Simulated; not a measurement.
## InTe: stiffness from a series of strains

```yaml
crystal:
  lattice:
    - [3.61000, 0.00000, 0.00000]
    - [0.00000, 3.61000, 0.00000]
    - [0.00000, 0.00000, 3.61000]
  atoms:
    - { symbol: In, position: [0.00000, 0.00000, 0.00000] }
    - { symbol: Te, position: [0.50000, 0.50000, 0.50000] }
```

Atoms are numbered in the order listed.

The geometry is COD entry 1537671, unchecked; take it as a test cell.

No spin–orbit coupling, which matters for the heavy atoms here.

The calculation used DFT, LDA, all-electron LAPW, scalar-relativistic.

Numerical set-up: a Γ-centred 10×10×10 k mesh, Fermi–Dirac smearing of 0.05 eV, basis error target 1 meV/atom, no spin polarisation.

The strain is applied along the Cartesian axes of the cell as listed (the other components stay zero). Fractional coordinates are held (clamped ions).

σ is the change of stress from the unstrained cell, whose pressure is 8.22 GPa (positive in compression); in σ tension is positive, so slopes are stress–strain coefficients at that pressure. In a metal the k mesh adds noise.

Only quantities that a quadratic follows smoothly over the whole series are listed; rougher ones are left out.

```tsv
εzz	σzz (GPa)	σxx (GPa)
-0.0200	-2.11	-1.73
0.0000	0.00	0.00
0.0100	0.98	0.80
0.0200	1.83	1.58
```

Problem. Fit the series and read off the stiffness at zero strain.

Solution. Least-squares fits y = p0 + p1 x + p2 x² to the rows give σzz (GPa): p1 = 98.7, p2 = -380; σxx (GPa): p1 = 82.7, p2 = -180. So C11 = 99 GPa and C12 = 83 GPa, which gives B = (C11 + 2 C12)/3 = 88 GPa.

Problem. One run, at εzz = -0.0100, is withheld. Predict its row.

Solution. The fits give -1.01, -0.85; the run gave -1.05, -0.83.

Run times: 5 timed runs behind this (inputs of 2 atoms) took 25 to 37 s of wall time each (median 37 s), on one thread of Arm Neoverse V2. Launch command: `dft run input.yaml --threads 1 --pin off --max-ram 3072MiB --backend cpu --events-out ev --progress --plain --runs-dir out`. The hosts were shared, and the program was a development build.
